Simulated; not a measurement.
# Energy ranking of NaP structures

Theory: DFT PBE, scalar-relativistic, plane waves, PAW. All cells share a 420 eV cutoff and Γ-centred k meshes spaced at most 0.3 Å⁻¹ (0.19 for metals, 2π included).

These are static lattice energies at zero pressure. Larger cells and other orderings weren't all tried, so the list isn't exhaustive. No run is spin-polarised.

| # | started from | space group | atoms | V (Å³/atom) | ΔE (meV/atom) | gap on mesh (eV) |
| --- | --- | --- | --- | --- | --- | --- |
| 1 | database cell | P2_12_12_1 (No. 19) | 16 | 21.8 | 0 | 0.86 |
| 2 | a random cell | R32 (No. 155) | 6 | 24.5 | 165 | 0.46 |

The lowest structure: Space group P2_12_12_1 (No. 19), orthorhombic, a = 5.669 Å, b = 6.066 Å, c = 10.161 Å. Around Na on Wyckoff site a (4 atoms of the primitive cell) lie 5 P at 2.88–3.02 Å and 1 Na at 3.32 Å (next Na at 3.34 Å); Na on Wyckoff site a (4 atoms of the primitive cell) has 6 P at 2.94–3.10 Å and 2 Na at 3.32–3.34 Å (next P at 3.58 Å); P on Wyckoff site a (4 atoms of the primitive cell) is coordinated by 2 P at 2.24–2.27 Å; P on Wyckoff site a (4 atoms of the primitive cell) has 2 P at 2.24–2.27 Å. Its energy against the elements is -0.409 eV/atom. The zero of energy is the lowest elemental structures computed at the same level; no fitted shifts are applied.

```cif
data_structure
_symmetry_space_group_name_H-M 'P2_12_12_1'
_symmetry_Int_Tables_number 19
_cell_length_a 5.6687
_cell_length_b 6.0659
_cell_length_c 10.1611
_cell_angle_alpha 90.000
_cell_angle_beta 90.000
_cell_angle_gamma 90.000
_cell_volume 349.39
loop_
_atom_site_label
_atom_site_type_symbol
_atom_site_symmetry_multiplicity
_atom_site_Wyckoff_symbol
_atom_site_fract_x
_atom_site_fract_y
_atom_site_fract_z
_atom_site_occupancy
Na1 Na 4 a 0.84545 0.33650 0.71520 1
Na2 Na 4 a 0.11570 0.61413 0.41806 1
P1 P 4 a 0.61266 0.44288 0.46557 1
P2 P 4 a 0.34716 0.32050 0.61583 1
```

The second: Space group R32 (No. 155), trigonal, a = 6.077 Å, c = 13.811 Å. Na has 4 P at 2.91–2.92 Å; around P lie 2 P at 2.27 Å.

Cost: 6 of the runs behind this needed 2.2 s to 11 min of wall time each (median 1.7 min), on one thread of Arm Neoverse V1 (where recorded). Launch command of the longest: `dft run input.yaml --threads 1 --pin off --max-ram 2560MiB --backend cpu --events-out ev --progress --plain --runs-dir out`. Some hosts were shared with other jobs. The program was a development build.
